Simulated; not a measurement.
Runs of the program on Cu. Symmetry: P6_3/mmc, No. 194, hexagonal system. Conventional cell: a = 2.534 Å, b = 2.534 Å, c = 4.113 Å, α = 90.00°, β = 90.00°, γ = 120.00°. Cu (site symmetry -6m2) has 12 Cu at 2.52 to 2.53 Å as nearest neighbours. This isn't the form of Cu at room conditions, which is fcc.

| task | level | cutoff (eV) | smearing | basis error allowed | pressure (GPa) | V0 of scaled cells (Å³/atom) | B0 (GPa) |
| --- | --- | --- | --- | --- | --- | --- | --- |
| single point | LDA | 304 | gaussian 0.05 eV | 0.001 eV/atom | (a) | - | - |
| band structure | r2SCAN | 304 | fermi-dirac 0.05 eV | 0.001 eV/atom | 0.3 | - | - |
| equation of state | PBEsol | - | fermi-dirac 0.05 eV | 0.001 eV/atom | - | 11.34 | 166 |
| equation of state | PBEsol | - | fermi-dirac 0.05 eV | 0.0005 eV/atom | - | 11.34 | 166 |
| equation of state | r2SCAN | - | fermi-dirac 0.05 eV | 0.001 eV/atom | - | 11.46 | 160 |

Alike in all rows: potentials or basis all-electron LAPW, scalar-relativistic; no spin polarisation; cell as given; k mesh 12 × 12 × 7.

Question: Fill in the values left out.

Answer: (a) -7.9.

Caveats: the cell was scaled at fixed shape and fractional positions, which overstates the stiffness of a crystal with free parameters, most of all of layers and chains (some runs).

Not every run made on this cell is shown here.

Wall time of the runs with 2 atoms in the input: r2SCAN band structure, 12 s; LDA single point, 15 s; r2SCAN equation of state, 85 s; PBEsol equation of state (2 runs), 73 s to 1.9 min each. They ran on one thread of various AMD EPYC, Arm Neoverse and Intel Xeon processors. This isn't a like-for-like benchmark. The hosts were shared with other jobs. The program was a development build.
